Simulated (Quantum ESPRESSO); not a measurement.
Runs of Quantum ESPRESSO 7.5 on CuO (Tenorite). Symmetry: C2/c, No. 15, monoclinic system. Conventional cell: a = 4.684 Å, b = 3.423 Å, c = 5.129 Å, α = 90.00°, β = 99.54°, γ = 90.00°. Cu (site symmetry -1) is surrounded by 4 O at 1.95 to 1.96 Å. Around O (site symmetry 2) lie 4 Cu at 1.95 to 1.96 Å. 

```tsv
task	level	potentials or basis	U	k mesh	cutoff (eV)	smearing	q mesh for exact exchange	cutoff for exact exchange	mixing beta	SCF threshold	k mesh for the Wannier functions	mesh quality	gap on the mesh (eV)	largest force (eV/Å)
Wannier functions	PBE	PseudoDojo 0.4.1 SR PBE standard	-	8 × 8 × 4	1252	fermi-dirac 0.05 eV	-	-	0.5	8e-10 Ry	6 × 6 × 3	not flagged	none	(a)
Wannier functions	PBEsol	PseudoDojo 0.4.1 SR PBEsol standard	-	8 × 8 × 4	1252	fermi-dirac 0.05 eV	-	-	0.5	8e-10 Ry	6 × 6 × 3	not flagged	none	0.40
Hubbard U by linear response	PBEsol+U	PseudoDojo 0.4.1 SR PBEsol standard	Cu d U = 0.0001 eV	8 × 8 × 4	1252	cold 0.136 eV	-	-	0.3	8e-10 Ry	-	not flagged	none	0.41
single point	PBE	SSSP 1.3 efficiency PBE	-	10 × 10 × 5	748	fermi-dirac 0.05 eV	-	-	0.5	8e-10 Ry	-	not flagged	none	0.25
```

Alike in all rows: no spin polarisation; cell as given.

Problem. Fill in the values left out.

Solution. (a) 0.30.

Caveats: the run has no spin polarisation; semilocal functionals often make such compounds metallic where correlation or magnetic order opens a gap, which also shifts bond lengths (some runs); the Wannier minimisation didn't converge (some runs); the computed U isn't converged in cell size (some runs); U without spin polarisation on a metal has little footing (some runs).

A k mesh can miss the band edges.

A gap of «none» marks a metal or a gap under the smearing width.

Not every run made on this cell is shown here.

Time and hardware: 4 timed runs behind this (inputs of 4 atoms) needed 57 s to 20 min of wall time each, on 1 to 2 threads or MPI ranks of Arm Neoverse V1 or Intel Xeon Platinum 8488C (Sapphire Rapids). Of these: PBE single point, 57 s on 2 MPI ranks. The hosts were shared with other jobs, which can slow a run.
